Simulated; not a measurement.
Runs of the program on TiO. Symmetry: P-62m, No. 189, hexagonal system. The conventional cell has a = 4.989 Å, b = 4.989 Å, c = 2.873 Å, α = 90.00°, β = 90.00°, γ = 120.00°. Ti (site symmetry -62m) is surrounded by 3 O at 1.97 Å. Around Ti (site symmetry -6) lie 6 O at 2.10 Å. Around O (site symmetry m2m) lie 5 Ti at 1.97 to 2.10 Å. The cell comes from a database or a generator and needn't be the stable form of this composition.

| level | gap on the mesh (eV) | pressure (GPa) | relaxed volume (Å³/atom) |
| --- | --- | --- | --- |
| PBE+D3(BJ)-ATM | none | 0.0 | (a) |
| PBE+D3(BJ) | none | 0.0 | 10.15 |
| PBE | none | 0.0 | 10.44 |
| PBE+D4 | none | 0.0 | 10.25 |

Alike in all rows: task relaxation of cell and atoms; potentials or basis built-in PAW; no spin polarisation; cell relaxed; k mesh 6 × 6 × 9; cutoff (eV) 420; smearing fermi-dirac 0.05 eV.

**Question.** Fill in the values left out.

**Answer.** (a) 10.20.

Caveats: the plane-wave basis is chosen anew once the cell has moved, so the energies of steps on either side of that aren't comparable; semilocal functionals often make such compounds metallic where correlation or magnetic order opens a gap, which also shifts bond lengths; pairwise dispersion overbinds metals, which lowers pressure and volume (some runs).

A gap of «none» marks a metal or a gap under the smearing width.

Cost: 4 timed runs behind this (inputs of 6 atoms) took 32 to 37 s of wall time each, on 2 threads of Arm Neoverse V1. Of these: PBE cell relaxation, 32 s; PBE+D3(BJ) cell relaxation, 34 s; PBE+D4 cell relaxation, 37 s. Each time covers all that its run computed. The hosts were shared with other jobs. The program was a development build.
